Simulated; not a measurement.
Input and command of a plane-wave DFT calculation:

```yaml
crystal:
  lattice:
    - [2.3482117223, 1.35574067, 1.9174992535]
    - [-2.3482117223, 1.35574067, 1.9174992535]
    - [0.0, -2.71148134, 1.9174992535]
  atoms:
    - { symbol: Li, position: [0.5, 0.5, 0.5] }
    - { symbol: Pb, position: [0.0, 0.0, 0.0] }
basis:
  ecutwfc: 420
kpoints:
  mp_grid: { grid: [12, 12, 12] }
hamiltonian:
  xc: pbesol
scf:
  occupations: { method: gaussian, width: 0.1 }
output:
  forces: true
  stress: true
  eigenvalues: true
relax:
  adjacent_minimum: "off"
  f_tol: 0.008
  max_steps: 50
  cell: { stress_tol: 0.08, p_target: 12.0 }
```

```bash
dft run input.yaml --threads 1 --pin off --max-ram 2560MiB --backend cpu --events-out ev --progress --plain --runs-dir out
```

Processor: Arm Neoverse N1, 1 thread, on a host shared with other jobs.

Q: How long does it run, and how much memory does it take?

A: About 45 s on 1 thread of Arm Neoverse N1 (shared host), peak memory 0.38 GiB. It solves 13 bands at 189 k points (the mesh reduced by symmetry) with about 691 plane waves (on the last cell), in 26 SCF iterations over 5 ionic steps.
